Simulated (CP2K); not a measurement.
Crystal: NaTiO2.

```
CELL_PARAMETERS angstrom
5.67240 0.00000 0.00000
4.87210 2.90496 0.00000
4.87210 1.34224 2.57627
ATOMIC_POSITIONS crystal
Ti 0.50000 0.50000 0.50000
Na 0.00000 0.00000 0.00000
O 0.23620 0.23620 0.23620
O 0.76380 0.76380 0.76380
```

The cell comes from a database or a generator and needn't be the stable form of this composition.

Base run:

| Item | Value |
| --- | --- |
| Program | CP2K 2026.2 |
| Functional | PBEsol |
| Potentials or basis | POTENTIAL_UZH Ti GTH-PBE-q12, Na GTH-PBE-q9, O GTH-PBE-q6; TZVP-MOLOPT-PBE-GTH basis |
| Density cutoff | 19048 eV |
| k mesh | 10 × 10 × 10 |
| Occupations | fermi-dirac, width 0.05 eV |
| Spin | no spin polarisation |

Its results: band gap on the k mesh none (metal or under the smearing width); pressure -2.3 GPa; largest force 0.048 eV/Å.

Problem. The run is repeated on the same cell with these changes: functional from PBEsol to r2SCAN. What comes out?

Solution. Band gap on the k mesh none (metal or under the smearing width); pressure -1.4 GPa; largest force 0.104 eV/Å.

Caveats: the potentials were made for another functional, which shifts forces and pressure; the basis of atomic orbitals isn't converged, which shifts pressures, moduli and gaps; an odd number of electrons without spin polarisation forces a metal; a magnetic or distorted state may lie lower; semilocal functionals often make such compounds metallic where correlation or magnetic order opens a gap, which also shifts bond lengths.

Wall times with 4 atoms in the input: PBEsol band structure, 6.7 min; r2SCAN band structure, 14 min. They ran on one thread of Arm Neoverse V1. Launch command: `OMP_NUM_THREADS=1 cp2k.psmp -i natio2_bands.inp -o natio2_bands.out`. Each time covers all that its run computed. The hosts were shared with other jobs, which can slow a run.
